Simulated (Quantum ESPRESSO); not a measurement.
# K2Te (Fm-3m) in Quantum ESPRESSO: band structure with LDA

Aim: the band structure of K2Te with LDA.

Program: Quantum ESPRESSO 7.5. These are calculated values, not measurements. Logs are shortened: lines on timing, memory, paths and dates and some standing lists are left out, and cuts for length are marked.

### Step 1. Starting point

Symmetry: Fm-3m, No. 225, cubic system. Conventional cell: a = 8.152 Å, b = 8.152 Å, c = 8.152 Å, α = 90.00°, β = 90.00°, γ = 90.00°. Around Te (site symmetry m-3m) lie 8 K at 3.53 Å. K (site symmetry -43m) has 4 Te at 3.53 Å as nearest neighbours.

### Step 2. Band structure, LDA, spin-orbit coupling, no magnetisation

File pw.in:

```
&CONTROL
  calculation = 'scf'
  prefix = 'pwscf'
  outdir = './tmp'
  pseudo_dir = './pseudo'
  tprnfor = .true.
  tstress = .true.
  disk_io = 'low'
/
&SYSTEM
  ibrav = 0
  nat = 3
  ntyp = 2
  ecutwfc = 80
  nbnd = 50
  input_dft = 'pz'
  occupations = 'smearing'
  smearing = 'fd'
  degauss = 0.00367493
  noncolin = .true.
  lspinorb = .true.
/
&ELECTRONS
  conv_thr = 6d-10
  electron_maxstep = 120
  mixing_beta = 0.5
/
ATOMIC_SPECIES
Te   127.6000 Te.upf
K     39.0983 K.upf
CELL_PARAMETERS angstrom
   0.0000000000    4.0760000000    4.0760000000
   4.0760000000    0.0000000000    4.0760000000
   4.0760000000    4.0760000000    0.0000000000
ATOMIC_POSITIONS crystal
Te     0.0000000000    0.0000000000    0.0000000000
K      0.7500000000    0.7500000000    0.7500000000
K      0.2500000000    0.2500000000    0.2500000000
K_POINTS automatic
6 6 6 0 0 0
```

File bands.in:

```
&CONTROL
  calculation = 'bands'
  prefix = 'pwscf'
  outdir = './tmp'
  pseudo_dir = './pseudo'
  disk_io = 'low'
  verbosity = 'high'
/
&SYSTEM
  ibrav = 0
  nat = 3
  ntyp = 2
  ecutwfc = 80
  nbnd = 50
  input_dft = 'pz'
  occupations = 'smearing'
  smearing = 'fd'
  degauss = 0.00367493
  noncolin = .true.
  lspinorb = .true.
/
&ELECTRONS
  conv_thr = 1d-08
  electron_maxstep = 120
  mixing_beta = 0.5
  diago_full_acc = .true.
/
ATOMIC_SPECIES
Te   127.6000 Te.upf
K     39.0983 K.upf
CELL_PARAMETERS angstrom
   0.0000000000    4.0760000000    4.0760000000
   4.0760000000    0.0000000000    4.0760000000
   4.0760000000    4.0760000000    0.0000000000
ATOMIC_POSITIONS crystal
Te     0.0000000000    0.0000000000    0.0000000000
K      0.7500000000    0.7500000000    0.7500000000
K      0.2500000000    0.2500000000    0.2500000000
K_POINTS crystal
60
 0.0000000000  0.0000000000  0.0000000000 1
 0.0625000000  0.0000000000  0.0625000000 1
 0.1250000000  0.0000000000  0.1250000000 1
 0.1875000000  0.0000000000  0.1875000000 1
 0.2500000000  0.0000000000  0.2500000000 1
 0.3125000000  0.0000000000  0.3125000000 1
 0.3750000000  0.0000000000  0.3750000000 1
 0.4375000000  0.0000000000  0.4375000000 1
 0.5000000000  0.0000000000  0.5000000000 1
 0.5000000000  0.0625000000  0.5625000000 1
 0.5000000000  0.1250000000  0.6250000000 1
 0.5000000000  0.1875000000  0.6875000000 1
 0.5000000000  0.2500000000  0.7500000000 1
 0.4375000000  0.3125000000  0.7500000000 1
 0.3750000000  0.3750000000  0.7500000000 1
 0.3375000000  0.3375000000  0.6750000000 1
 0.3000000000  0.3000000000  0.6000000000 1
 0.2625000000  0.2625000000  0.5250000000 1
 0.2250000000  0.2250000000  0.4500000000 1
 0.1875000000  0.1875000000  0.3750000000 1
 0.1500000000  0.1500000000  0.3000000000 1
 0.1125000000  0.1125000000  0.2250000000 1
 0.0750000000  0.0750000000  0.1500000000 1
 0.0375000000  0.0375000000  0.0750000000 1
 0.0000000000  0.0000000000  0.0000000000 1
 0.0625000000  0.0625000000  0.0625000000 1
 0.1250000000  0.1250000000  0.1250000000 1
 0.1875000000  0.1875000000  0.1875000000 1
 0.2500000000  0.2500000000  0.2500000000 1
 0.3125000000  0.3125000000  0.3125000000 1
 0.3750000000  0.3750000000  0.3750000000 1
 0.4375000000  0.4375000000  0.4375000000 1
 0.5000000000  0.5000000000  0.5000000000 1
 0.5250000000  0.4500000000  0.5250000000 1
 0.5500000000  0.4000000000  0.5500000000 1
 0.5750000000  0.3500000000  0.5750000000 1
 0.6000000000  0.3000000000  0.6000000000 1
 0.6250000000  0.2500000000  0.6250000000 1
 0.5833333333  0.2500000000  0.6666666667 1
 0.5416666667  0.2500000000  0.7083333333 1
 0.5000000000  0.2500000000  0.7500000000 1
 0.5000000000  0.2857142857  0.7142857143 1
 0.5000000000  0.3214285714  0.6785714286 1
 0.5000000000  0.3571428571  0.6428571429 1
 0.5000000000  0.3928571429  0.6071428571 1
 0.5000000000  0.4285714286  0.5714285714 1
 0.5000000000  0.4642857143  0.5357142857 1
 0.5000000000  0.5000000000  0.5000000000 1
 0.4821428571  0.4821428571  0.5357142857 1
 0.4642857143  0.4642857143  0.5714285714 1
 0.4464285714  0.4464285714  0.6071428571 1
 0.4285714286  0.4285714286  0.6428571429 1
 0.4107142857  0.4107142857  0.6785714286 1
 0.3928571429  0.3928571429  0.7142857143 1
 0.3750000000  0.3750000000  0.7500000000 1
 0.6250000000  0.2500000000  0.6250000000 1
 0.5937500000  0.1875000000  0.5937500000 1
 0.5625000000  0.1250000000  0.5625000000 1
 0.5312500000  0.0625000000  0.5312500000 1
 0.5000000000  0.0000000000  0.5000000000 1
```

Potentials or basis: PseudoDojo 0.4 FR PBE standard.

On the command line:

```
$ OMP_NUM_THREADS=1 pw.x -in pw.in > pw.out
$ OMP_NUM_THREADS=1 pw.x -in bands.in > bands.out
```

pw.out:

```text
This program is part of the open-source Quantum ESPRESSO suite
     for quantum simulation of materials; please cite
         "P. Giannozzi et al., J. Phys.:Condens. Matter 21 395502 (2009);
         "P. Giannozzi et al., J. Phys.:Condens. Matter 29 465901 (2017);
         "P. Giannozzi et al., J. Chem. Phys. 152 154105 (2020);
     in publications or presentations arising from this work. More details at

     IMPORTANT: XC functional enforced from input :
     Exchange-correlation= PZ
                           (   1   1   0   0   0   0   0)
     Any further DFT definition will be discarded
     Please, verify this is what you really want

     Message from routine setup:
     using ibrav=0 with symmetry is DISCOURAGED, use correct ibrav instead

     G-vector sticks info
     --------------------
     sticks:   dense  smooth     PW     G-vecs:    dense   smooth      PW
     Sum        2611    2611    745                88083    88083   13107

     Using Slab Decomposition

     bravais-lattice index     =            0
     lattice parameter (alat)  =      10.8930  a.u.
     unit-cell volume          =     913.9641 (a.u.)^3
     number of atoms/cell      =            3
     number of atomic types    =            2
     number of electrons       =        34.00
     number of Kohn-Sham states=           50
     kinetic-energy cutoff     =      80.0000  Ry
     charge density cutoff     =     320.0000  Ry
     scf convergence threshold =      6.0E-10
     mixing beta               =       0.5000
     number of iterations used =            8  plain     mixing
     Exchange-correlation= PZ
                           (   1   1   0   0   0   0   0)
     Non magnetic calculation with spin-orbit

     celldm(1)=  10.893013  celldm(2)=   0.000000  celldm(3)=   0.000000
     celldm(4)=   0.000000  celldm(5)=   0.000000  celldm(6)=   0.000000

     crystal axes: (cart. coord. in units of alat)
               a(1) = (   0.000000   0.707107   0.707107 )
               a(2) = (   0.707107   0.000000   0.707107 )
               a(3) = (   0.707107   0.707107   0.000000 )

     reciprocal axes: (cart. coord. in units 2 pi/alat)
               b(1) = ( -0.707107  0.707107  0.707107 )
               b(2) = (  0.707107 -0.707107  0.707107 )
               b(3) = (  0.707107  0.707107 -0.707107 )

     PseudoPot. # 1 for Te read from file:
     Te.upf
     Pseudo is Norm-conserving + core correction, Zval = 16.0
     Generated using ONCVPSP code by D. R. Hamann
     Using radial grid of 1324 points, 10 beta functions with:
                l(1) =   0
                l(2) =   0
                l(3) =   1
                l(4) =   1
                l(5) =   1
                l(6) =   1
                l(7) =   2
                l(8) =   2
                l(9) =   2
               l(10) =   2

     PseudoPot. # 2 for K  read from file:
     K.upf
     Pseudo is Norm-conserving + core correction, Zval =  9.0
     Generated using ONCVPSP code by D. R. Hamann
     Using radial grid of 2222 points, 10 beta functions with:
                l(1) =   0
                l(2) =   0
                l(3) =   1
                l(4) =   1
                l(5) =   1
                l(6) =   1
                l(7) =   2
                l(8) =   2
                l(9) =   2
               l(10) =   2

     atomic species   valence    mass     pseudopotential
     Te               16.00   127.60000     Te( 1.00)
     K                 9.00    39.09830     K ( 1.00)

     48 Sym. Ops., with inversion, found

   Cartesian axes

     site n.     atom                  positions (alat units)
         1        Te     tau(   1) = (   0.0000000   0.0000000   0.0000000  )
         2        K      tau(   2) = (   1.0606602   1.0606602   1.0606602  )
         3        K      tau(   3) = (   0.3535534   0.3535534   0.3535534  )

     number of k points=    16  Fermi-Dirac smearing, width (Ry)=  0.0037
                       cart. coord. in units 2pi/alat
        k(    1) = (   0.0000000   0.0000000   0.0000000), wk =   0.0046296
        k(    2) = (   0.1178511   0.1178511  -0.1178511), wk =   0.0370370
        k(    3) = (   0.2357023   0.2357023  -0.2357023), wk =   0.0370370
        k(    4) = (  -0.3535534  -0.3535534   0.3535534), wk =   0.0185185
        k(    5) = (   0.2357023   0.0000000  -0.0000000), wk =   0.0277778
        k(    6) = (   0.3535534   0.1178511  -0.1178511), wk =   0.1111111
[... 8 lines left out ...]
        k(   15) = (  -0.1178511  -0.3535534   0.5892557), wk =   0.1111111
        k(   16) = (  -0.7071068   0.2357023   0.0000000), wk =   0.0555556

     Dense  grid:    88083 G-vectors     FFT dimensions: (  64,  64,  64)

     Initial potential from superposition of free atoms

     starting charge      33.9613, renormalised to      34.0000
     Starting wfcs are   38 randomized atomic wfcs +   12 random wfcs

     Self-consistent Calculation

     iteration #  1     ecut=    80.00 Ry     beta= 0.50
     Davidson diagonalization with overlap
     ethr =  1.00E-02,  avg # of iterations =  8.6

     Threshold (ethr) on eigenvalues was too large:
     Diagonalizing with lowered threshold

     Davidson diagonalization with overlap
     ethr =  4.73E-04,  avg # of iterations =  5.7

     total energy              =    -328.98981049 Ry
     estimated scf accuracy    <       0.15830307 Ry

     iteration #  2     ecut=    80.00 Ry     beta= 0.50
     Davidson diagonalization with overlap
     ethr =  4.66E-04,  avg # of iterations =  4.1

     total energy              =    -329.02334336 Ry
     estimated scf accuracy    <       0.00958894 Ry

     iteration #  3     ecut=    80.00 Ry     beta= 0.50
     Davidson diagonalization with overlap
     c_bands:  1 eigenvalues not converged
     c_bands:  1 eigenvalues not converged
     ethr =  2.82E-05,  avg # of iterations = 12.0

     total energy              =    -329.02558190 Ry
     estimated scf accuracy    <       0.00135596 Ry

     iteration #  4     ecut=    80.00 Ry     beta= 0.50
     Davidson diagonalization with overlap
     ethr =  3.99E-06,  avg # of iterations =  8.8

     total energy              =    -329.02568870 Ry
     estimated scf accuracy    <       0.00008534 Ry
[... 19 lines left out ...]
     total energy              =    -329.02570626 Ry
     estimated scf accuracy    <          5.8E-09 Ry

     iteration #  8     ecut=    80.00 Ry     beta= 0.50
     Davidson diagonalization with overlap
     ethr =  1.69E-11,  avg # of iterations =  3.1

     End of self-consistent calculation

          k = 0.0000 0.0000 0.0000 ( 11017 PWs)   bands (ev):

   -32.3770 -32.3770 -32.3770 -32.3770 -30.9254 -30.9254 -30.9228 -30.9228
   -30.9228 -30.9228 -26.8883 -26.8883 -26.8603 -26.8603 -10.6764 -10.6764
   -10.5651 -10.5651 -10.4173 -10.4173 -10.4173 -10.4173 -10.3004 -10.3004
   -10.3004 -10.3004  -6.2156  -6.2156   1.8968   1.8968   2.5579   2.5579
     2.5579   2.5579   4.3679   4.3679   7.2747   7.2747   7.2747   7.2747
     8.8051   8.8051   8.8389   8.8389   8.8389   8.8390   9.1515   9.1516
     9.3359   9.3359

          k = 0.1179 0.1179-0.1179 ( 11065 PWs)   bands (ev):
[... 61 lines left out ...]
   -32.3770 -32.3770 -32.3770 -32.3770 -30.9254 -30.9254 -30.9228 -30.9228
   -30.9228 -30.9228 -26.8780 -26.8780 -26.8699 -26.8699 -10.6530 -10.6530
   -10.6201 -10.6201 -10.4095 -10.4095 -10.3810 -10.3810 -10.3561 -10.3561
   -10.3179 -10.3179  -6.0819  -6.0819   1.6142   1.6142   2.2208   2.2208
     2.5487   2.5487   6.2212   6.2212   6.7057   6.7057   7.3326   7.3326
     7.6697   7.6697   8.4938   8.4938   8.6536   8.6536   9.3025   9.3026
     9.6146   9.6146

          k = 0.0000-0.2357 0.2357 ( 11071 PWs)   bands (ev):

   -32.3770 -32.3770 -32.3770 -32.3770 -30.9254 -30.9254 -30.9228 -30.9228
   -30.9228 -30.9228 -26.8835 -26.8835 -26.8647 -26.8647 -10.6641 -10.6641
   -10.5929 -10.5929 -10.4167 -10.4167 -10.3868 -10.3868 -10.3457 -10.3457
   -10.3069 -10.3069  -6.1367  -6.1367   1.7083   1.7083   2.2954   2.2954
     2.5637   2.5637   5.5669   5.5669   7.1283   7.1283   7.1758   7.1758
     7.9609   7.9609   8.4999   8.4999   8.5768   8.5768   9.1861   9.1861
     9.2647   9.2648

          k = 0.4714 0.0000-0.0000 ( 11078 PWs)   bands (ev):
[... 21 lines left out ...]
   -32.3770 -32.3770 -32.3770 -32.3770 -30.9254 -30.9254 -30.9228 -30.9228
   -30.9228 -30.9228 -26.8739 -26.8739 -26.8739 -26.8739 -10.6598 -10.6598
   -10.6405 -10.6405 -10.4209 -10.4209 -10.3993 -10.3993 -10.3195 -10.3195
   -10.3093 -10.3093  -6.0510  -6.0510   1.6422   1.6422   2.1220   2.1220
     2.5016   2.5016   5.8891   5.8891   6.9056   6.9056   7.7828   7.7828
     7.8328   7.8328   8.3112   8.3112   8.5399   8.5399   9.7291   9.7291
     9.9237   9.9238

          k =-0.7071 0.0000 0.0000 ( 10950 PWs)   bands (ev):

   -32.3770 -32.3770 -32.3770 -32.3770 -30.9254 -30.9254 -30.9228 -30.9228
   -30.9228 -30.9228 -26.8786 -26.8786 -26.8691 -26.8691 -10.6668 -10.6668
   -10.6611 -10.6611 -10.4468 -10.4468 -10.3858 -10.3858 -10.3076 -10.3076
   -10.2822 -10.2822  -6.0414  -6.0414   1.4718   1.4718   2.2612   2.2612
     2.5925   2.5925   5.4025   5.4025   6.5486   6.5487   8.2793   8.2794
     8.5898   8.5898   8.9095   8.9095   8.9156   8.9156   9.3059   9.3059
     9.5326   9.5362

          k =-0.2357-0.4714 0.7071 ( 11054 PWs)   bands (ev):
[... 11 lines left out ...]
   -32.3770 -32.3770 -32.3770 -32.3770 -30.9254 -30.9254 -30.9228 -30.9228
   -30.9228 -30.9228 -26.8739 -26.8739 -26.8739 -26.8739 -10.6589 -10.6589
   -10.6416 -10.6416 -10.4174 -10.4174 -10.4033 -10.4033 -10.3152 -10.3152
   -10.3129 -10.3129  -6.0510  -6.0510   1.6361   1.6361   2.1407   2.1407
     2.4881   2.4881   5.8890   5.8890   7.0425   7.0425   7.4386   7.4386
     7.8217   7.8217   8.4550   8.4550   8.7737   8.7737   9.5908   9.5909
     9.8211   9.8212

          k =-0.7071 0.2357 0.0000 ( 11004 PWs)   bands (ev):

   -32.3770 -32.3770 -32.3770 -32.3770 -30.9254 -30.9254 -30.9228 -30.9228
   -30.9228 -30.9228 -26.8762 -26.8762 -26.8715 -26.8715 -10.6668 -10.6668
   -10.6500 -10.6500 -10.4326 -10.4326 -10.3974 -10.3974 -10.3078 -10.3078
   -10.2973 -10.2973  -6.0411  -6.0411   1.5897   1.5897   2.1749   2.1749
     2.4875   2.4875   5.6200   5.6200   6.9168   6.9168   7.7714   7.7715
     8.1176   8.1176   8.5792   8.5792   8.8937   8.8937   9.4063   9.4063
     9.7157   9.7157

     the Fermi energy is     3.5946 ev

!    total energy              =    -329.02570626 Ry
     estimated scf accuracy    <          5.6E-10 Ry
     smearing contrib. (-TS)   =      -0.00000000 Ry
     internal energy E=F+TS    =    -329.02570626 Ry

     The total energy is F=E-TS. E is the sum of the following terms:
     one-electron contribution =    -192.19410415 Ry
     hartree contribution      =     102.71760710 Ry
     xc contribution           =     -73.69939829 Ry
     ewald contribution        =    -165.84981091 Ry

     convergence has been achieved in   8 iterations

     Forces acting on atoms (cartesian axes, Ry/au):

     atom    1 type  1   force =     0.00000000    0.00000000   -0.00000000
     atom    2 type  2   force =     0.00000000    0.00000000   -0.00000000
     atom    3 type  2   force =    -0.00000000   -0.00000000    0.00000000

     Total force =     0.000000     Total SCF correction =     0.000000

     Computing stress (Cartesian axis) and pressure

          total   stress  (Ry/bohr**3)                   (kbar)     P=      -11.70
  -0.00007955  -0.00000000  -0.00000000          -11.70       -0.00       -0.00
  -0.00000000  -0.00007955  -0.00000000           -0.00      -11.70       -0.00
  -0.00000000  -0.00000000  -0.00007955           -0.00       -0.00      -11.70

=------------------------------------------------------------------------------=
   JOB DONE.
=------------------------------------------------------------------------------=
```

Wall time 23 min (1 thread of Intel Xeon Platinum 8375C at 2.90GHz (Ice Lake), shared host); peak memory 1.1 GiB.

What came out:

```
Free energy             : -4476.6228 eV
Pressure                : -1.2 GPa
Band gap on the k mesh  : 1.74 eV, indirect (least direct gap 1.81 eV)
Band gap along the path : 1.74 eV, indirect (least direct gap 1.81 eV)
```

Levels at the corners of the path, in eV from the valence-band top:
| point | band 32 | band 33 | band 34 | band 35 | band 36 | band 37 |
| --- | --- | --- | --- | --- | --- | --- |
| Γ | -0.07 | -0.07 | -0.07 | 1.74 | 1.74 | 4.65 |
| X | -0.36 | -0.03 | -0.03 | 2.78 | 2.78 | 3.92 |
| W | -0.50 | -0.17 | -0.17 | 3.08 | 3.08 | 4.64 |
| K | -0.47 | -0.12 | -0.12 | 3.07 | 3.07 | 4.23 |
| Γ | -0.07 | -0.07 | -0.07 | 1.74 | 1.74 | 4.65 |
| L | -0.35 | 0.00 | 0.00 | 3.57 | 3.57 | 4.28 |
| U | -0.47 | -0.12 | -0.12 | 3.07 | 3.07 | 4.23 |
| W | -0.50 | -0.17 | -0.17 | 3.08 | 3.08 | 4.64 |
| L | -0.35 | 0.00 | 0.00 | 3.57 | 3.57 | 4.28 |
| K | -0.47 | -0.12 | -0.12 | 3.07 | 3.07 | 4.23 |
| U | -0.47 | -0.12 | -0.12 | 3.07 | 3.07 | 4.23 |
| X | -0.36 | -0.03 | -0.03 | 2.78 | 2.78 | 3.92 |

Caveat: the potentials were made for another functional, which shifts forces and pressure; some levels on the path didn't converge.
